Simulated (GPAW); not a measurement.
The system is TaF3.

```xyz
4
Lattice="3.9012 0.0000 0.0000 0.0000 3.9012 0.0000 0.0000 0.0000 3.9012" Properties=species:S:1:pos:R:3 pbc="T T T"
Ta    0.0000    0.0000    0.0000
F     0.0000    0.0000    1.9506
F     0.0000    1.9506    0.0000
F     1.9506    0.0000    0.0000
```

| Quantity | Value |
| --- | --- |
| Program | GPAW 26.7.0 |
| Task | relaxation of cell and atoms |
| Functional | LDA |
| Potentials or basis | the program's PAW data sets (release 1.2.1) made for this functional |
| Cutoff | 800 eV |
| Basis | pw |
| k mesh | 7 × 7 × 7 |
| Occupations | fermi-dirac, width 0.05 eV |
| Spin | no spin polarisation |

At the start: pressure 12.8 GPa; volume 14.84 Å³/atom.

Task: How do energy, volume and symmetry change on relaxing?

Result: Over 4 steps the energy falls by 59.9 meV/atom and the volume is 16.10 Å³/atom (+8.5 %); space group Pm-3m (No. 221, to 0.05 Å).

Step by step:
```tsv
step	energy change (eV)	largest force (eV/Å)	pressure (GPa)	volume (Å³)
1	0.0000	0.0000	12.81	59.37
2	-0.0630	0.0000	10.53	60.13
3	-0.2353	0.0000	0.76	64.07
4	-0.2396	0.0000	0.06	64.40
```

Final structure:
```
Ta F
1.0
     4.00841    0.00000    0.00000
     0.00000    4.00841    0.00000
     0.00000    0.00000    4.00841
Ta F
1 3
Direct
  0.00000 0.00000 0.00000
  0.00000 0.00000 0.50000
  0.00000 0.50000 0.00000
  0.50000 0.00000 0.00000
```

Caveat: the real-space grid changes only in steps as the cell moves.

Run time: the LDA cell relaxation behind this (4 atoms in its input) needed 2.2 min on one thread of Arm Neoverse V1. The host was shared with other jobs, which can slow a run.
